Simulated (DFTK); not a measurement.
Wanted: the native input for a DFTK 0.8.2 run.

```
Task                         : equation of state
Functional                   : PBEsol
Potentials or basis          : dojo.nc.sr.pbesol.v0_4_1.standard.upf (PBEsol)
Cutoff                       : 1061 eV
k mesh                       : 8 × 8 × 8
Occupations                  : fermi-dirac, width 0.05 eV
Spin                         : no spin polarisation
Valence electrons            : Hg 20, S 6
Volume scales                : [0.94, 0.96, 0.98, 1.0, 1.02, 1.04, 1.06]
SCF tolerance on the density : 1e-06
```

The system is HgS.

```
CELL_PARAMETERS angstrom
0.00000 2.92585 2.92585
2.92585 0.00000 2.92585
2.92585 2.92585 0.00000
ATOMIC_POSITIONS crystal
Hg 0.00000 0.00000 0.00000
S 0.75000 0.75000 0.75000
```

Measurements of this composition are mostly on another form, of space group No. 152.

The input as run:

run.jl

```julia
using DFTK
using PseudoPotentialData
using Unitful, UnitfulAtomic
using LinearAlgebra, Printf
include("save.jl")
disable_threading()

# lattice vectors are the columns
lattice = austrip(1u"Å") * [           0.0        2.92585        2.92585;
                  2.92585            0.0        2.92585;
                  2.92585        2.92585            0.0]
symbols   = [:Hg, :S]
positions = [[0.0, 0.0, 0.0],
             [0.75, 0.75, 0.75]]
pseudopotentials = PseudoFamily("dojo.nc.sr.pbesol.v0_4_1.standard.upf")
elements = Dict(s => ElementPsp(s, pseudopotentials) for s in unique(symbols))
atoms    = [elements[s] for s in symbols]

build_model(lattice, positions; symmetries=true) =
    model_DFT(lattice, atoms, positions;
              functionals=PBEsol(),
              temperature=austrip(0.05u"eV"),
              smearing=Smearing.FermiDirac(),
              symmetries)
Ecut  = 39.0  # hartree
kgrid = [8, 8, 8]
tol   = 1e-6
to_GPa = ustrip(uconvert(u"GPa", 1u"hartree/bohr^3"))

results["points"] = []
for scale in [0.94, 0.96, 0.98, 1.0, 1.02, 1.04, 1.06]
    println("\n=== scale = ", scale)
    model = build_model(cbrt(scale) * lattice, positions)
    basis = PlaneWaveBasis(model; Ecut, kgrid)
    t0 = time()
    scfres = self_consistent_field(basis;
                                   tol,
                                   nbandsalg=AdaptiveBands(model; n_bands_converge=18))
    seconds = time() - t0
    @printf "SCF: %d iterations, %.1f s\n" scfres.n_iter seconds
    forces = compute_forces_cart(scfres)
    stress = compute_stresses_cart(scfres)
    @printf "V = %.5f Å^3  F = %.8f Ha  max force = %.5f eV/Å  p = %.4f GPa\n" ustrip(auconvert(u"Å^3", model.unit_cell_volume)) scfres.energies.total ustrip(auconvert(u"eV/Å", maximum(norm, forces))) (-tr(stress) / 3 * to_GPa)
    push!(results["points"], save_scf!(scfres; forces, stress, d=Dict{String,Any}("seconds" => seconds, "n_matvec" => get(scfres, :n_matvec, 0))))
end

# third-order Birch-Murnaghan fit in x = V^(-2/3)
V = [0.94, 0.96, 0.98, 1.0, 1.02, 1.04, 1.06] * abs(det(lattice))
E = [p["total"] for p in results["points"]]
x = V .^ (-2 / 3)
c = [x .^ 0 x x .^ 2 x .^ 3] \ E
Δ = c[3]^2 - 3c[2] * c[4]
if Δ > 0
    x0 = (-c[3] + sqrt(Δ)) / 3c[4]
    B0 = 4 / 9 * x0^(7 / 2) * (2c[3] + 6c[4] * x0)
    @printf "V0 = %.4f Å^3  B0 = %.2f GPa\n" ustrip(auconvert(u"Å^3", x0^(-3 / 2))) B0 * to_GPa
end
```

Potentials or basis: dojo.nc.sr.pbesol.v0_4_1.standard.upf (PBEsol).

The run is started by

```bash
$ julia --threads=1 run.jl  # save.jl only writes the numbers to a file and isn't shown; printed stress counts tension as positive; times include loading and compiling
```

Results of the run:

```json
{
  "Equilibrium volume": "25.33 Å³/atom",
  "Bulk modulus": "60 GPa",
  "Pressure derivative of the bulk modulus": "4.9"
}
```

It took 22 min on 1 thread of Intel(R) Xeon(R) Platinum 8559C (Emerald Rapids), with other jobs on the host, peak memory 2.2 GiB.
